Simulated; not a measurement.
MnSb:

```
Sb Mn
1.0
     4.15000    0.00000    0.00000
    -2.07500    3.59401    0.00000
     0.00000    0.00000    5.78000
Sb Mn
2 2
Direct
  0.66667 0.33333 0.75000
  0.33333 0.66667 0.25000
  0.00000 0.00000 0.50000
  0.00000 0.00000 0.00000
```

Base run:

- Program: an electronic-structure code
- Functional: PBEsol
- Potentials or basis: all-electron LAPW, scalar-relativistic
- Cutoff: 223 eV
- Density cutoff: 890 eV
- Basis error allowed: 0.002 eV/atom
- k mesh: 7 × 7 × 5
- Occupations: fermi-dirac, width 0.05 eV
- Spin: collinear spin, ferromagnetic start
- Starting moments: [0.0, 0.0, 4.0, 4.0] μB

Its results: pressure -7.1 GPa; net moment 6.70 μB per cell; site moments Sb -0.15; Mn +3.48 μB.

Problem. After a change of settings the same cell gave: pressure -10.6 GPa; net moment 6.51 μB per cell; site moments Sb -0.13; Mn +3.36 μB. Which change was it?
A. basis error allowed from 0.002 eV/atom to 0.001 eV/atom
B. functional from PBEsol to LDA
C. functional from PBEsol to r2SCAN
D. functional from PBEsol to PBE

Solution. B.

LDA binds more tightly than PBEsol, so the same cell stands under less pressure.

Caveats: only a ferromagnetic start was run, and an antiferromagnetic order may lie lower in energy.

Not every run made on this cell is shown here.

Wall times with 4 atoms in the input: PBEsol single point, 22 s; LDA band structure, 26 s; PBEsol band structure, 27 s; PBE band structure, 28 s; r2SCAN band structure, 36 s. They ran on 4 threads of Arm Neoverse V1 or Arm Neoverse V2. The times give a sense of scale, and aren't a controlled comparison. The hosts were shared, and the program was a development build.
